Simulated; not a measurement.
NbRu3 under changes of volume

One of the cells (15.028 Å³/atom); the others are scaled copies at fixed shape and fractional positions:

```
CELL_PARAMETERS angstrom
2.77506 0.00000 0.00000
-1.38753 2.40327 0.00000
0.00000 0.00000 9.01327
ATOMIC_POSITIONS crystal
Ru 0.33333 0.66667 0.23509
Ru 0.33333 0.66667 0.76491
Ru 0.00000 0.00000 0.00000
Nb 0.00000 0.00000 0.50000
```

The cell comes from a database or a generator and needn't be the stable form of this composition.

```yaml
Program: an electronic-structure code
Functional: LDA
Potentials_or_basis: built-in PAW
Cutoff: "420 eV (not typed: the program's choice for these potentials)"
k_mesh: 11 × 11 × 3
Occupations: fermi-dirac, width 0.05 eV
Spin: no spin polarisation
```

```tsv
volume (Å³/atom)	energy over the lowest point (meV/atom)	pressure (GPa)	largest force (eV/Å)
14.126	0.00	-1.2	0.117
14.427	?	?	?
14.727	27.10	-12.6	0.281
15.028	55.49	-17.4	0.349
15.328	92.28	-21.6	0.410
15.629	136.52	-25.3	0.463
15.930	187.32	-28.6	0.510
```

Q: What does the run at 14.427 Å³/atom give?

A: Energy over the lowest point 8.20 meV/atom; pressure -7.3 GPa; largest force 0.204 eV/Å.

Worked out: A Birch-Murnaghan fit of order 3 (a polynomial in V^(-2/3)) to the other rows has its minimum at 14.07 Å³/atom, just outside them, with B0 = V·E''(V) = 310 GPa and B' = 4.8 at fixed shape and positions, which overstates the stiffness. It gives 8.19 meV/atom at 14.427 Å³/atom, against the run's 8.20, and -dE/dV = -7.3 GPa, against -7.3.

Energies are extrapolated to zero smearing.

Caveats: the PAW data sets come from PBE, with cores solved anew for the run's functional, which leaves a small shift of forces and pressure.

Cost: 7 timed runs behind this (LDA single point; inputs of 4 atoms) needed 2.7 to 4.6 s of wall time each (median 3.2 s), on 2 threads of Arm Neoverse V1. Launch command: `dft run input.yaml --threads 2 --pin off --max-ram 5632MiB --backend cpu --events-out ev --progress --plain --runs-dir out`. The hosts were shared with other jobs. The program was a development build.
